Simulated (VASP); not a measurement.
Here is a VASP 6.6.1 calculation.

The input INCAR:

```
PREC = Accurate ; ENCUT = 520
EDIFF = 1E-6 ; ISMEAR = 0
SIGMA = 0.014 ; LREAL = False
LASPH = True ; NELM = 80
ALGO = Normal ; ISIF = 2
LWAVE = False ; LCHARG = True
GGA = PE ; LELF = True
LVHAR = True ; NBANDS = 50
```

The input KPOINTS:

```
Automatic mesh
0
Gamma
  3 7 6
```

POSCAR

```
GeSe
1.0
   10.7900000000      0.0000000000      0.0000000000
    0.0000000000      3.8200000000      0.0000000000
    0.0000000000      0.0000000000      4.3800000000
Se Ge
4 4
Direct
    0.1480000000      0.2500000000      0.5030000000
    0.6480000000      0.2500000000      0.9970000000
    0.3520000000      0.7500000000      0.0030000000
    0.8520000000      0.7500000000      0.4970000000
    0.8790000000      0.2500000000      0.1060000000
    0.3790000000      0.2500000000      0.3940000000
    0.6210000000      0.7500000000      0.6060000000
    0.1210000000      0.7500000000      0.8940000000
```

Potentials or basis: VASP PAW PBE potentials, release 64 (Se, Ge_d).

Launch:

```sh
$ cat potpaw_PBE.64/Se/POTCAR potpaw_PBE.64/Ge_d/POTCAR > POTCAR
$ mpirun -np 1 vasp_std > vasp.out
```

(1) Predict the band gap on the k mesh.

(2) Estimate the pressure.

(3) What does it give for the largest force?

Answers

(1) 0.63 eV, indirect (least direct gap 0.73 eV).

(2) 3.3 GPa.

(3) 0.264 eV/Å.

Caveat: an odd mesh through Γ misses points on the zone boundary, where band edges often lie.

The PBE single point behind this (8 atoms in its input) took 4.5 min (wall time) on one MPI rank of Intel Xeon Platinum 8259CL (Skylake/Cascade Lake). The host was shared with other jobs, which can slow a run.
